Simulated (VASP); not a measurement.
The system is ZrPbO3.

```xyz
5
Lattice="4.2089 0.0000 0.0000 0.0000 4.2089 0.0000 0.0000 0.0000 4.2089" Properties=species:S:1:pos:R:3 pbc="T T T"
Pb    2.1045    2.1045    2.1045
Zr    0.0000    0.0000    0.0000
O     0.0000    2.1045    0.0000
O     0.0000    0.0000    2.1045
O     2.1045    0.0000    0.0000
```

The cell is a database's computed one.

Base run:

| Property | Result |
| --- | --- |
| Program | VASP 6.6.1 |
| Functional | HSE06 |
| Potentials or basis | VASP PAW PBE potentials, release 64 (Pb_d, Zr_sv, O) |
| Cutoff | 520 eV |
| k mesh | 4 × 4 × 4 |
| Occupations | gaussian, width 0.02 eV |
| Spin | no spin polarisation |

Its results: band gap on the k mesh 3.49 eV, direct; pressure -6.5 GPa.

Q: The run is repeated on the same cell with these changes: functional from HSE06 to PBE0. What comes out?

A: Band gap on the k mesh 4.14 eV, direct; pressure -6.6 GPa.

Caveats: the PAW data sets were made with another functional, which shifts forces and pressure a little; spin-orbit coupling is left out, which as a rule narrows the gap of such compounds by several tenths of an eV.

Wall times with 5 atoms in the input: PBE0 band structure, 31 min; HSE06 band structure, 33 min. They ran on 4 MPI ranks of Intel Xeon 6975P-C (Granite Rapids). Launch command: `mpirun -np 4 vasp_std > vasp.out`. The times give a sense of scale, and aren't a controlled comparison. The hosts were shared with other jobs, which can slow a run.
